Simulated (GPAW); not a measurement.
# H2W4S9 in GPAW: a series of runs

Aim: see how the results for H2W4S9 move with the level of theory and the settings. Levels: PBE+D4, PBE+D3(BJ)+ATM. Tasks: adsorb.

Program: GPAW 26.7.0. These are calculated values, not measurements. Logs are shortened: lines on timing, memory, paths and dates and some standing lists are left out, and cuts for length are marked. The log counts tension as positive stress, the text compression.

## 1. The cell of the first run

The cell holds a slab with vacuum, 15 atoms: a = 6.316 Å, b = 6.316 Å, c = 23.157 Å, α = 90.00°, β = 90.00°, γ = 120.00°.

## 2. Adsorb, PBE+D4

run.py

```python
import numpy as np
from ase.calculators.mixing import SumCalculator
from ase.dft.bandgap import bandgap
from ase.io import read, write
from dftd4.ase import DFTD4
from gpaw import GPAW, PW

atoms = read('H2W4S9.xyz')
atoms.pbc = (True, True, False)

calc = GPAW(mode=PW(450),
            xc='PBE',
            kpts={'size': (4, 4, 1), 'gamma': True},
            occupations={'name': 'fermi-dirac', 'width': 0.05},
            nbands=95,
            convergence={'density': 1e-05, 'energy': 1e-05},
            maxiter=150,
            poissonsolver={'dipolelayer': 'xy'},
            txt='gpaw.txt')
atoms.calc = SumCalculator([calc, DFTD4(method='pbe')])
energy = atoms.get_potential_energy()
forces = atoms.get_forces()
calc.write('gs.gpw')
write('result.traj', atoms)
print(f'Energy: {energy:.6f} eV')
print('Forces (eV/A):')
print(forces.round(4))
print('Fermi level:', round(calc.get_fermi_level(), 4), 'eV')
print(f'Gap: {bandgap(calc)[0]:.4f} eV, direct: {bandgap(calc, direct=True)[0]:.4f} eV')

v = calc.get_electrostatic_potential().mean(axis=(0, 1))
z = np.arange(len(v)) * atoms.cell[2, 2] / len(v)
ef = calc.get_fermi_level()
np.savetxt('planar.dat', np.c_[z, v], fmt='%.4f')
below, above = np.interp([1.5, atoms.cell[2, 2] - 1.5], z, v) - ef
print(f'Work functions: bottom {below:.4f} eV, top {above:.4f} eV')
print('Dipole moment:', *calc.get_dipole_moment().round(5), 'e A')

slab, molecule = atoms[:12], atoms[12:]
molecule.set_initial_magnetic_moments([0.0, 0.0, 0.0])
c1 = GPAW(mode=PW(450),
          xc='PBE',
          kpts={'size': (4, 4, 1), 'gamma': True},
          occupations={'name': 'fermi-dirac', 'width': 0.05},
          nbands=-12,
          convergence={'density': 1e-05, 'energy': 1e-05},
          maxiter=150,
          poissonsolver={'dipolelayer': 'xy'},
          txt='slab.txt')
slab.calc = SumCalculator([c1, DFTD4(method='pbe')])
c2 = GPAW(mode=PW(450),
          xc='PBE',
          kpts={'size': (4, 4, 1), 'gamma': True},
          occupations={'name': 'fermi-dirac', 'width': 0.01},
          nbands=-6,
          convergence={'density': 1e-05, 'energy': 1e-05},
          maxiter=150,
          poissonsolver={'dipolelayer': 'xy'},
          txt='molecule.txt')
molecule.calc = SumCalculator([c2, DFTD4(method='pbe')])
e1, e2 = slab.get_potential_energy(), molecule.get_potential_energy()
print(f'Slab {e1:.6f} eV, molecular layer {e2:.6f} eV, interaction {energy - e1 - e2:.6f} eV')
drho = calc.get_pseudo_density() - c1.get_pseudo_density() - c2.get_pseudo_density()
area = np.linalg.norm(np.cross(*atoms.cell[:2]))
np.savetxt('rearranged.dat', np.c_[np.arange(drho.shape[2]) * atoms.cell[2, 2] / drho.shape[2], drho.mean(axis=(0, 1)) * area], fmt='%.5f')
v1 = c1.get_electrostatic_potential().mean(axis=(0, 1))
print(f'Top work function of the bare slab: {np.interp(atoms.cell[2, 2] - 1.5, z, v1) - c1.get_fermi_level():.4f} eV')
```

H2W4S9.xyz

```xyz
15
Lattice="6.3160015371 -0.0000000000 0.0000000000 -3.1580007687 5.4698177815 0.0000000000 0.0000000000 0.0000000000 23.1567553070" Properties=species:S:1:pos:R:3 pbc="T T T"
S      3.1580007685      1.8232725938      8.0000000000
S      1.5790003842      4.5581814846      8.0000000000
S      0.0000000000      1.8232725938      8.0000000000
S     -1.5790003844      4.5581814846      8.0000000000
W      1.5790003842      0.9116362969      9.5839758100
W     -0.0000000001      3.6465451877      9.5839758100
W      4.7370011528      0.9116362969      9.5839758100
W      3.1580007684      3.6465451877      9.5839758100
S      3.1580007685      1.8232725938     11.1303553070
S      1.5790003842      4.5581814846     11.1303553070
S      0.0000000000      1.8232725938     11.1303553070
S     -1.5790003844      4.5581814846     11.1303553070
S      2.5555582857      2.7507273903     13.9235553070
H      1.5790003842      2.7349088908     14.9367553070
H      1.5790003842      2.7349088908     12.9103553070
```

Potentials or basis: GPAW PAW data sets (gpaw-data 1.2.1), pw.

Run with:

```bash
OMP_NUM_THREADS=1 python run.py
```

gpaw.txt:

```text
__  _  _
 | _ |_)|_||  |
 |__||  | ||/\| - 26.7.0

Input parameters:
  mode=PW(ecut=450.00000000000006),
  convergence={'density': 1e-05, 'energy': 1e-05},
  kpts=MonkhorstPack(size=(4, 4, 1), gamma=True),
  maxiter=150,
  nbands=95,
  occupations=Occupations(name='fermi-dirac', width=0.05),
  poissonsolver=PoissonSolver(dipolelayer='xy'),
  xc=XC(name='PBE')

Diagonalizing LCAO Hamiltonian
Converting LCAO to pw mode

                H
                  S
                H
          S      S

            S      S
             W      W
          S    W S    W

            S      S

Atoms  # Å, Bohr magnetons
|    | symbol |         x |        y |         z |    initial magnetic moments |
|----|--------|-----------|----------|-----------|-----------------------------|
|  0 |      S |  3.158001 | 1.823273 |  8.000000 | ( 0.0000,  0.0000,  0.0000) |
|  1 |      S |  1.579000 | 4.558181 |  8.000000 | ( 0.0000,  0.0000,  0.0000) |
|  2 |      S |  0.000000 | 1.823273 |  8.000000 | ( 0.0000,  0.0000,  0.0000) |
|  3 |      S | -1.579000 | 4.558181 |  8.000000 | ( 0.0000,  0.0000,  0.0000) |
|  4 |      W |  1.579000 | 0.911636 |  9.583976 | ( 0.0000,  0.0000,  0.0000) |
|  5 |      W | -0.000000 | 3.646545 |  9.583976 | ( 0.0000,  0.0000,  0.0000) |
|  6 |      W |  4.737001 | 0.911636 |  9.583976 | ( 0.0000,  0.0000,  0.0000) |
|  7 |      W |  3.158001 | 3.646545 |  9.583976 | ( 0.0000,  0.0000,  0.0000) |
|  8 |      S |  3.158001 | 1.823273 | 11.130355 | ( 0.0000,  0.0000,  0.0000) |
|  9 |      S |  1.579000 | 4.558181 | 11.130355 | ( 0.0000,  0.0000,  0.0000) |
| 10 |      S |  0.000000 | 1.823273 | 11.130355 | ( 0.0000,  0.0000,  0.0000) |
| 11 |      S | -1.579000 | 4.558181 | 11.130355 | ( 0.0000,  0.0000,  0.0000) |
| 12 |      S |  2.555558 | 2.750727 | 13.923555 | ( 0.0000,  0.0000,  0.0000) |
| 13 |      H |  1.579000 | 2.734909 | 14.936755 | ( 0.0000,  0.0000,  0.0000) |
| 14 |      H |  1.579000 | 2.734909 | 12.910355 | ( 0.0000,  0.0000,  0.0000) |

Unit cell  # Å
| periodic |         x |         y |         z |   lengths |     angles |
|----------|-----------|-----------|-----------|-----------|------------|
|      yes |  6.316002 | -0.000000 |  0.000000 |  6.316002 |  90.000000 |
|      yes | -3.158001 |  5.469818 |  0.000000 |  6.316002 |  90.000000 |
|       no |  0.000000 |  0.000000 | 23.156755 | 23.156755 | 120.000000 |

Number of symmetries: 1
Symmetry operations  # r_c * U_cc + t_c -> r_c
|   | kind |            matrix            |
|---|------|------------------------------|
| 0 |  E   |  1, 0, 0,  0, 1, 0,  0, 0, 1 |

BZ-sampling:
  Number of BZ points: 16
  Number of IBZ points: 10

  Monkhorst-Pack size: [4, 4, 1]
  Monkhorst-Pack shift: [0.125, 0.125, 0.0]

K-points  # in reciprocal-cell coordinates
|   |                                coordinates |     weight |
|---|--------------------------------------------|------------|
| 0 | (  0.00000000,   0.00000000,   0.00000000) | 0.06250000 |
| 1 | (  0.00000000,   0.25000000,   0.00000000) | 0.12500000 |
| 2 | (  0.00000000,   0.50000000,   0.00000000) | 0.06250000 |
| 3 | (  0.25000000,  -0.25000000,   0.00000000) | 0.12500000 |
| 4 | (  0.25000000,   0.00000000,   0.00000000) | 0.12500000 |
| 5 | (  0.25000000,   0.25000000,   0.00000000) | 0.12500000 |
| 6 | (  0.25000000,   0.50000000,   0.00000000) | 0.12500000 |
| 7 | (  0.50000000,   0.00000000,   0.00000000) | 0.06250000 |
| 8 | (  0.50000000,   0.25000000,   0.00000000) | 0.12500000 |
[... 89 lines left out ...]
    | kind |    occ | energy [eV] | rcut [Å] |
    |------|--------|-------------|----------|
    |   1s |  1.000 |      -6.494 |    0.476 |
    |    s |        |      20.717 |    0.476 |
    |    p |        |       0.000 |    0.476 |

    Using partial waves for H as LCAO basis

Reference energy: -1852830.246023  # eV

eigensolver:
  PPCG
  Converge bands: occupied
  niter=2

density mixing:
  MSR1-Mixer
  Pratt-step length: 0.05
  Maximum mixing coefficient: 0.75
  Old densities: 10
  SVD Regularization: 0.005
  Good broyden scale: 1.0
  Trust region scale: 1.0
  Backstep threshold: 4.0
  History deletion threshold: 6.0
  Fourier metric: weight=20.0, sigma=0.015

occupation numbers:
  Fermi-Dirac:
    width: 0.0500  # eV

<gpaw.new.pw.poisson.DipoleLayerPWPoissonSolver object>
xc functional:
  name: PBE with 2 nearest neighbor stencil

convergence criteria:
- Maximum integral of absolute [dens]ity change: 1e-05 electrons / valence electron
- Maximum [total energy] change in last 3 cyles: 1e-05 eV / valence electron
- Maximum integral of absolute [eigenst]ate change: 4e-08 eV^2 / valence electron
maximum number of iterations: 150

SCF iterations
|iter     | |      energy | eigst |  dens |
|---------|-|-------------|-------|-------|
|iter:   1| | -100.670937 | +0.31 |       |
|iter:   2| | -101.139670 | -1.13 | -1.14 |
|iter:   3| | -101.276896 | -1.09 | -1.18 |
|iter:   4| | -100.640162 | -1.59 | -1.29 |
|iter:   5| | -100.406232 | -1.76 | -1.48 |
|iter:   6| |  -99.718310 | -2.04 | -1.61 |
|iter:   7| |  -99.694952 | -2.90 | -1.98 |
|iter:   8| |  -99.682739 | -3.37 | -2.39 |
|iter:   9| |  -99.680755 | -4.05 | -2.63 |
|iter:  10| |  -99.680818 | -4.69 | -3.14 |
|iter:  11| |  -99.680802c| -5.21 | -3.57 |
|iter:  12| |  -99.680801c| -5.62 | -4.05 |
|iter:  13| |  -99.680798c| -6.00 | -4.21 |
|iter:  14| |  -99.680798c| -6.39 | -4.62 |
|iter:  15| |  -99.680798c| -6.75 | -5.06c|
|iter:  16| |  -99.680798c| -7.12 | -5.49c|
|iter:  17| |  -99.680798c| -7.43c| -5.96c|

Converged in 17 steps
Energy contributions relative to reference atoms: (reference = -1852830.246023)

Energy contributions:
  Kinetic:          87.582715
  Coulomb:         -95.930575
  Zero:              0.394875
  External:          0.000000
  Xc:              -91.727813
  Entropy:          -0.000000
  Spinorbit:         0.000000
  ----------------------------
  Free energy:     -99.680798
  Extrapolated:    -99.680798

dipole moment: (-0.962971, 0.522091, 0.016695)  # |e|*Ang

Fermi level: -0.687
Eigenvalues  # (at kpt = [0.000, 0.000, 0.000])
| band index |      eig [eV] | occ [0-2] |
|------------|---------------|-----------|
|          0 |       -75.481 |     2.000 |
|        ... |               |           |
|         48 |        -2.956 |     2.000 |
|         49 |        -2.955 |     2.000 |
|         50 |        -2.949 |     2.000 |
|         51 |        -2.730 |     2.000 |
|         52 |        -2.662 |     2.000 |
|         53 |        -2.624 |     2.000 |
[... 8 lines left out ...]
|         62 |         1.421 |     0.000 |
|         63 |         1.624 |     0.000 |
|        ... |               |           |
|         94 |         7.576 |     0.000 |

Gap: 2.170 eV
Transition (v -> c):
  (s=0, k=0, n=55, [0.00, 0.00, 0.00]) -> (s=0, k=8, n=56, [0.50, 0.25, 0.00])
Direct/indirect transitions are different
Direct gap: 2.339 eV
Transition at: (s=0, k=6, n=55, [0.25, 0.50, 0.00])
vacuum-level: 3.954  # V
Workfunctions: 4.598, 4.685 eV (top, bottom)

Forces  # eV/Ang
|        x |        y |        z |
|----------|----------|----------|
|  0.00567 | -0.00418 | -0.05791 |  # S    0
| -0.00007 |  0.00354 | -0.04610 |  # S    1
|  0.00137 | -0.00220 | -0.03257 |  # S    2
| -0.00021 |  0.00084 | -0.04265 |  # S    3
|  0.04116 |  0.00535 | -0.62176 |  # W    4
|  0.00639 |  0.03550 | -0.68528 |  # W    5
| -0.05100 | -0.00491 | -0.71907 |  # W    6
| -0.01031 |  0.00066 | -0.65903 |  # W    7
|  0.27444 | -0.17994 |  0.14193 |  # S    8
| -0.04345 |  0.17095 |  0.48873 |  # S    9
| -0.05158 | -0.01165 |  0.65117 |  # S   10
|  0.00448 | -0.00024 |  0.68645 |  # S   11
| -1.58293 | -0.11285 |  0.50228 |  # S   12
|  0.73904 |  0.11433 | -0.72837 |  # H   13
|  0.66704 | -0.01517 |  1.12232 |  # H   14

# Writing to gs.gpw (mode='')
```

Wall time 12 min (1 thread of Intel Xeon Platinum 8259CL at 2.50GHz (Skylake/Cascade Lake), shared host); peak memory 1.2 GiB.

What came out:

- Free energy: -104.1510 eV
- Largest force: 1.622 eV/Å
- Band gap on the k mesh: 2.17 eV, indirect (least direct gap 2.34 eV)
- Interaction energy at frozen geometry: -0.01 eV
- Dispersion energy per atom: -0.298 eV
- Dipole across the slab: 0.02 e·Å
- Ionisation potential of the upper face: 5.63 eV
- Electron affinity of the upper face: 3.46 eV
- Work function of the upper face: 4.60 eV
- Work function of the lower face: 4.69 eV

Forces in eV/Å, atoms in the order of the input:
```
S    0.005 -0.004  0.068
S    0.000  0.003  0.080
S    0.002 -0.002  0.093
S    0.000  0.001  0.083
W    0.043  0.009 -0.602
W    0.009  0.034 -0.667
W   -0.052 -0.004 -0.701
W   -0.013 -0.002 -0.639
S    0.273 -0.178  0.035
S   -0.042  0.168  0.386
S   -0.048 -0.009  0.552
S    0.001 -0.002  0.589
S   -1.577 -0.113  0.363
H    0.737  0.114 -0.738
H    0.663 -0.015  1.099
```

Levels at points of the mesh, in eV from the valence-band top:
```csv
k point,band 52,band 53,band 54,band 55,band 56,band 57,band 58,band 59,band 60,band 61
"(0.00, 0.00, 0.00)",-1.01,-0.95,-0.91,-0.33,0.00,2.93,2.93,2.95,2.96,2.96
"(0.00, 0.50, 0.00)",-0.93,-0.86,-0.61,-0.60,-0.37,2.34,2.37,2.45,2.49,2.60
"(0.50, 0.00, 0.00)",-0.88,-0.86,-0.61,-0.59,-0.40,2.30,2.36,2.48,2.49,2.60
"(0.50, 0.50, 0.00)",-0.91,-0.86,-0.60,-0.60,-0.37,2.34,2.37,2.48,2.49,2.60
```

Caveat: the Fermi level lies in a gap; these data sets are soft for forces on short bonds; spin-orbit coupling is left out, which moves the levels of the heavy elements.

(Part 1 of 2 ends here.)
